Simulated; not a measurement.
A first try at a relaxation driven by ASE of GaN, space group F-43m, using the program through its Python package.

The cells in order, each with its output:

In [1]:
```python
import warnings

import dft
from ase import Atoms
from ase.calculators.calculator import Calculator, all_changes
from ase.filters import FrechetCellFilter
from ase.optimize import FIRE
from ase.units import GPa
import numpy as np
```

In [2]:
```python
class DftEngine(Calculator):
    implemented_properties = ["energy", "free_energy", "forces", "stress"]

    def calculate(self, atoms=None, properties=("energy",), system_changes=all_changes):
        super().calculate(atoms, properties, system_changes)
        bare = self.atoms.copy()
        bare.set_constraint()
        bare.set_momenta(None)
        job = (
            dft.Crystal.from_ase(bare).calculation()
            .functional("pbe")
            .basis(450)
            .kpoints(6, 6, 6)
            .forces()
            .stress()
        )
        report = job.run(threads=1).report
        self.results["free_energy"] = report["lagrangian_ev"]
        self.results["energy"] = report.get("lagrangian_sigma0_ev", report["lagrangian_ev"])
        self.results["forces"] = np.array(report["forces_ev_ang"])
        s = -np.array(report["stress_gpa"]) * GPa  # ASE counts tension as positive
        self.results["stress"] = s[[0, 1, 2, 1, 0, 0], [0, 1, 2, 2, 2, 1]]
```

In [3]:
```python
warnings.simplefilter("ignore")
atoms = Atoms(
    ["Ga", "N"],
    cell=[(0.0, 2.25350061, 2.25350061), (2.25350061, 0.0, 2.25350061), (2.25350061, 2.25350061, 0.0)],
    scaled_positions=[
        (0.0, 0.0, 0.0),
        (0.75, 0.75, 0.75),
    ],
    pbc=True,
)
atoms.calc = DftEngine()
before = atoms.get_potential_energy(), atoms.get_volume()
target = FrechetCellFilter(atoms)
optimiser = FIRE(target, logfile=None)
```
```text
Traceback (most recent call last):
  File "<cell 3>", line 12, in <module>
    before = atoms.get_potential_energy(), atoms.get_volume()
             ~~~~~~~~~~~~~~~~~~~~~~~~~~^^
  File "<cell 2>", line 17, in calculate
    report = job.run(threads=1).report
             ~~~~~~~^^^^^^^^^^^
  ...
dft.RefusalError: YAML parse error: `scf.occupations.method` is required: fixed only where the cell keeps a band gap throughout the run, explicit beside scf.occupations.values (under evaluate: without them), else a smearing such as fermi_dirac (scf.occupations.width is optional; its entry in the input reference gives the default)
```

Find the fault and give the corrected session.

The fault: the occupations aren't stated. The change:

```diff
--- before
+++ after
@@
             .kpoints(6, 6, 6)
+            .occupations("Fixed")
             .forces()
```

Run as a notebook:

(earlier cells as before)

**Cell 2**
```python
class DftEngine(Calculator):
    implemented_properties = ["energy", "free_energy", "forces", "stress"]

    def calculate(self, atoms=None, properties=("energy",), system_changes=all_changes):
        super().calculate(atoms, properties, system_changes)
        bare = self.atoms.copy()
        bare.set_constraint()
        bare.set_momenta(None)
        job = (
            dft.Crystal.from_ase(bare).calculation()
            .functional("pbe")
            .basis(450)
            .kpoints(6, 6, 6)
            .occupations("Fixed")
            .forces()
            .stress()
        )
        report = job.run(threads=1).report
        self.results["free_energy"] = report["lagrangian_ev"]
        self.results["energy"] = report.get("lagrangian_sigma0_ev", report["lagrangian_ev"])
        self.results["forces"] = np.array(report["forces_ev_ang"])
        s = -np.array(report["stress_gpa"]) * GPa  # ASE counts tension as positive
        self.results["stress"] = s[[0, 1, 2, 1, 0, 0], [0, 1, 2, 2, 2, 1]]
```

**Cell 3**
```python
warnings.simplefilter("ignore")
atoms = Atoms(
    ["Ga", "N"],
    cell=[(0.0, 2.25350061, 2.25350061), (2.25350061, 0.0, 2.25350061), (2.25350061, 2.25350061, 0.0)],
    scaled_positions=[
        (0.0, 0.0, 0.0),
        (0.75, 0.75, 0.75),
    ],
    pbc=True,
)
atoms.calc = DftEngine()
before = atoms.get_potential_energy(), atoms.get_volume()
target = FrechetCellFilter(atoms)
optimiser = FIRE(target, logfile=None)
```

**Cell 4**
```python
def tell():
    fmax = np.linalg.norm(target.get_forces(), axis=1).max()
    print(f"step {optimiser.nsteps:2d}  E = {atoms.get_potential_energy():.5f} eV  fmax = {fmax:.4f}  V = {atoms.get_volume():.3f} A^3")
```

**Cell 5**
```python
optimiser.attach(tell)
met = optimiser.run(fmax=0.02, steps=20)
print("threshold met:", bool(met), " energy gained:", round(before[0] - atoms.get_potential_energy(), 5), "eV")
print("cell lengths and angles:", np.round(atoms.cell.cellpar(), 3))
np.round(atoms.get_scaled_positions(), 4)
```
Output:
```text
step  0  E = -4167.89857 eV  fmax = 0.3554  V = 22.888 A^3
step  1  E = -4167.90195 eV  fmax = 0.2836  V = 23.010 A^3
step  2  E = -4167.90610 eV  fmax = 0.1571  V = 23.232 A^3
step  3  E = -4167.90809 eV  fmax = 0.0035  V = 23.511 A^3
threshold met: True  energy gained: 0.00952 eV
cell lengths and angles: [ 3.216  3.216  3.216 60.    60.    60.   ]
array([[0.  , 0.  , 0.  ],
       [0.75, 0.75, 0.75]])
```

Notes:
- Absolute energies stand on the zero of these potentials, so only differences at equal settings mean something. A total without «per atom» is that of the cell as typed.
- This cell is a computed structure, which may not be the phase found in nature.
- Finished in 5.5 s on 1 thread of Intel(R) Xeon(R) Platinum 8259CL CPU @ 2.50GHz (Skylake/Cascade Lake), on a shared host, peak memory 0.42 GiB.
